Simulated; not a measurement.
The system is ZrS3.

```xyz
8
Lattice="5.1785 0.0000 0.0000 0.0000 3.6516 0.0000 -1.1882 0.0000 9.1208" Properties=species:S:1:pos:R:3 pbc="T T T"
Zr    3.2901    0.9129    3.1760
Zr    0.7002    2.7387    5.9448
S     2.2588    2.7387    1.6070
S     1.7315    0.9129    7.5138
S     3.2899    2.7387    5.0419
S     0.7004    0.9129    4.0789
S    -0.3281    0.9129    7.5164
S     4.3184    2.7387    1.6044
```

The cell comes from a database or a generator and needn't be the stable form of this composition.

Program: an electronic-structure code. Alike in all runs: task band structure; potentials or basis built-in PAW; no spin polarisation; cell as given.

Problem. Order these runs on this cell by their pressure, lowest first.
A. level PBEsol; k mesh 5 × 7 × 3; cutoff (eV) 420; smearing fermi-dirac 0.05 eV; points for each segment of the path 10
B. level r2SCAN; k mesh 6 × 8 × 4; cutoff (eV) 500; smearing fixed; level r2scan; run kind scf
C. level LDA; k mesh 6 × 8 × 4; cutoff (eV) 420; smearing fixed; level lda; run kind scf

Solution. C (-4.5 GPa), A (-2.4 GPa), B (0.2 GPa).

Caveats: the PAW data sets come from PBE, with cores solved anew for the run's functional, which leaves a small shift of forces and pressure; this functional lacks dispersion, which binds the layers, so the pressure and a relaxed spacing across them are unreliable (some runs).

Not every run made on this cell is shown here.

Wall times with 8 atoms in the input: LDA band structure, 10 s on 2 threads of AMD EPYC 7R13 (Zen 3); PBEsol band structure, 19 s on 4 threads of Arm Neoverse V1; r2SCAN band structure, 20 s on 2 threads of AMD EPYC 7R13 (Zen 3). Each time covers all that its run computed. The hosts were shared, so the times are rough. The program was a development build.
